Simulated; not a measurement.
Mo₃S₄ — quadrupolar parameters

The cell is a structure deposited in the COD whose atoms were relaxed with PBE, the cell held.

```
CELL_PARAMETERS angstrom
4.60000 2.65581 3.62667
-4.60000 2.65581 3.62667
0.00000 -5.31162 3.62667
ATOMIC_POSITIONS crystal
Mo 0.21195 0.40548 0.55092
Mo 0.55092 0.21195 0.40548
Mo 0.40548 0.55092 0.21195
Mo 0.78805 0.59452 0.44908
Mo 0.44908 0.78805 0.59452
Mo 0.59452 0.44908 0.78805
S 0.21936 0.21936 0.21936
S 0.78064 0.78064 0.78064
S 0.38722 0.13177 0.73567
S 0.73567 0.38722 0.13177
S 0.13177 0.73567 0.38722
S 0.61278 0.86823 0.26433
S 0.26433 0.61278 0.86823
S 0.86823 0.26433 0.61278
```

Atoms are numbered from 1 in the order listed; like atoms form one site, named after its first atom.

Level of theory: DFT, LDA, plane waves and PAW, scalar-relativistic, 420 eV cutoff, Γ-centred 6×6×6 k-points, Fermi–Dirac smearing 0.05 eV.

Conventions: |V_zz| ≥ |V_yy| ≥ |V_xx|, η = (V_xx − V_yy)/V_zz, C_Q = eQV_zz/h.

⁹⁷Mo: I = 5/2, Q = 255.0 mb; ³³S: I = 3/2, Q = -69.40 mb. Q values from Pyykkö, Mol. Phys. 116, 1328 (2018).

**Question.** What field gradients does the calculation give at each kind of site?

**Answer.** 

```json
{"site": "Mo", "atoms (order as listed)": "1, 2, 3, 4, 5, 6", "first shell": "5 S at 2.42–2.45 Å; also 2 Mo at 2.71 Å", "V_xx, V_yy, V_zz (10²¹ V/m²)": "-0.40, -2.07, 2.47", "η": "0.68", "C_Q (MHz)": "15.2"}
{"site": "S7", "atoms (order as listed)": "7, 8", "first shell": "3 Mo at 2.42 Å", "V_xx, V_yy, V_zz (10²¹ V/m²)": "0.64, 0.64, -1.28", "η": "0.00", "C_Q (MHz)": "2.16"}
{"site": "S9", "atoms (order as listed)": "9, 10, 11, 12, 13, 14", "first shell": "4 Mo at 2.42–2.45 Å", "V_xx, V_yy, V_zz (10²¹ V/m²)": "0.10, 3.93, -4.03", "η": "0.95", "C_Q (MHz)": "6.76"}
```

An axis of threefold or higher order runs through S7, so V_zz lies along it and η is zero.

At this cell the LDA pressure is -5 GPa, so with LDA the cell would shrink if it were relaxed. The largest force is 0.5 eV/Å, so the atoms aren't at the calculated equilibrium and relaxing them would move these values. With no gap above 0.1 eV, as in a metal, the gradients can converge slowly in k. Without spin–orbit coupling (the program notes it for Mo) the gradients can shift by some per cent, and by up to a factor of two, as the program warns. Where η is near 1 the sign of V_zz means little.

The run took 29 s of wall time (1.7 min of CPU time) and 1.2 GiB at its peak, on 4 threads of Intel Xeon Platinum 8259CL CPU @ 2.50GHz (Skylake/Cascade Lake) (x86_64; 16 cores open to the job, memory cap 8.0 GiB, no GPU), a shared host with a load of 0.7 a core.
